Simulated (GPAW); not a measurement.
## Ga2O3 in GPAW: the effect of functional

Crystal: Ga2O3.

```xyz
10
Lattice="2.3179 1.2581 4.4743 -2.5510 1.4287 4.5492 0.0312 -3.0044 4.6137" Properties=species:S:1:pos:R:3 pbc="T T T"
Ga   -0.0777   -0.1081    4.8541
Ga   -0.0329   -0.0594    1.9775
Ga   -0.1181   -0.2075    8.7913
Ga   -0.1558   -0.2684   11.6644
O    -1.1324    1.2958    7.9375
O    -0.8006   -1.7461    8.0079
O     1.5577   -0.0994    7.9207
O     0.9209   -1.6026    5.6984
O     0.6070    1.4082    5.6278
O    -1.7774   -0.2001    5.7061
```

The cell isn't the ideal one: cell sheared at random, sigma 0.03, atoms nudged by 0.01 Å.

Alike in all runs:

```yaml
Program: GPAW 26.7.0
Task: second-harmonic response
Cutoff: 550 eV
Basis: pw
k_mesh: 4 × 4 × 4
Occupations: fermi-dirac, width 0.001 eV
Spin: no spin polarisation
```

| functional | potentials or basis | gap on the mesh (eV) |
| --- | --- | --- |
| AM05 | PAW data sets generated in the run's folder for this functional | 2.71 |
| PBE | GPAW PAW data sets (gpaw-data 1.2.1) | 2.70 |
| PBEsol | PAW data sets generated in the run's folder for this functional | ? |
| RPBE | the program's PAW data sets (release 1.2.1) made for this functional | 2.78 |

Q: What does the run with functional PBEsol give?

A: gap on the mesh 2.63 eV.

Caveats: independent particles: no local fields, no excitons, no shift of the gap; the long-wavelength limit can be off by a per cent or two.

A k mesh can miss the band edges.

Cost: 4 timed runs behind this (inputs of 10 atoms) took 14 to 15 min of wall time each, on one thread of Arm Neoverse V2. The hosts were shared with other jobs.
